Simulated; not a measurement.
Method: DFT PBE, scalar-relativistic, plane waves, PAW. All cells share a 420 eV cutoff and Γ-centred k meshes spaced at most about 0.3 Å⁻¹ (about 0.25 or finer for metals, 2π included). No spin polarisation in the final relaxations.

These are static total energies at zero pressure. Lower structures may exist.

Task: Order these relaxed structures of ZrSnTe by energy, lowest first, with the energy over the lowest of them.
A.

```
CELL_PARAMETERS angstrom
3.57148 0.00000 0.00000
0.00000 3.57148 0.00000
0.00000 0.00000 6.44289
ATOMIC_POSITIONS crystal
Zr 0.00000 0.00000 0.47043
Sn 0.50000 0.50000 0.75953
Te 0.50000 0.50000 0.22613
```

B.

```
CELL_PARAMETERS angstrom
4.03372 0.00000 0.00000
0.00000 4.03372 0.00000
0.00000 0.00000 5.88983
ATOMIC_POSITIONS crystal
Zr 0.00000 0.00000 0.50000
Sn 0.00000 0.00000 0.00000
Te 0.50000 0.50000 0.50000
```

C.

```
CELL_PARAMETERS angstrom
4.10387 0.00000 0.00000
0.00000 4.10387 0.00000
0.00000 0.00000 8.80012
ATOMIC_POSITIONS crystal
Zr 0.50000 0.00000 0.26431
Zr 0.00000 0.50000 0.73569
Sn 0.00000 0.00000 0.00000
Sn 0.50000 0.50000 0.00000
Te 0.50000 0.00000 0.61896
Te 0.00000 0.50000 0.38104
```

Result: C (0 meV/atom), A (242 meV/atom), B (576 meV/atom). Forms: C P4/nmm; A P4mm; B P4/mmm. Counting Te atoms around Sn and Zr (those within 1.25 times the shortest such distance or 1.15 times the sum of covalent radii, 1.27 where that leaves under three; a plus sign parts nearer from farther groups; the shortest distance is added where it exceeds 1.18 times the sum of covalent radii): C has Zr 5, Sn 4 from 3.9 Å; A has Zr 4, Sn 1+1; B has Zr 4, Sn 8 from 4.1 Å.

These runs have no spin–orbit coupling, which can matter for Te. The P4/nmm cell at 24.7 Å³/atom was relaxed from a Materials Project cell. Cells relaxed within their symmetry can be saddle points. Some types were kept out of the candidates beforehand, so the set may lack a known form.

Cost: 3 of the runs behind this (PBE cell relaxation; inputs of 3 to 6 atoms) needed 77 s to 3.4 min of wall time each, on one thread of Arm Neoverse V1. Launch command: `dft run input.yaml --threads 1 --pin off --max-ram 2560MiB --backend cpu --events-out ev --progress --plain --runs-dir out`. The hosts were shared with other jobs. The program was a development build.
